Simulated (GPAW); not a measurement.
The system is HfS2.

```
CELL_PARAMETERS angstrom
3.63966 0.00000 0.00000
-1.81983 3.15204 0.00000
0.00000 0.00000 6.05556
ATOMIC_POSITIONS crystal
Hf 0.00000 0.00000 0.00000
S 0.33333 0.66667 0.23605
S 0.66667 0.33333 0.76395
```

The cell is a database's computed one.

Base run:

```yaml
Program: GPAW 26.7.0
Functional: PBEsol
Potentials_or_basis: PAW data sets generated in the run's folder for this functional
Cutoff: 600 eV
Basis: pw
k_mesh: 8 × 8 × 5
Occupations: fermi-dirac, width 0.05 eV
Spin: no spin polarisation
```

Its results: band gap on the k mesh 1.12 eV, indirect (least direct gap 1.84 eV); pressure -1.3 GPa; largest force 0.021 eV/Å.

Question: The run is repeated on the same cell with these changes: hubbard terms from none to Hf d U = 6 eV. What comes out?

Answer: Band gap on the k mesh 2.15 eV, indirect (least direct gap 2.99 eV); pressure 6.4 GPa; largest force 0.803 eV/Å.

The U term pushes filled and empty states of the shell apart.

Caveats: spin-orbit coupling is left out, which moves the levels of the heavy elements; this functional lacks dispersion, which binds the layers, so the pressure and a relaxed spacing across them are unreliable.

Wall times with 3 atoms in the input: PBEsol+U band structure, 3.6 min; PBEsol band structure, 3.7 min. They ran on one thread of Intel Xeon at 2.5 GHz (Skylake/Cascade Lake). The times give a sense of scale, and aren't a controlled comparison. The hosts were shared with other jobs.
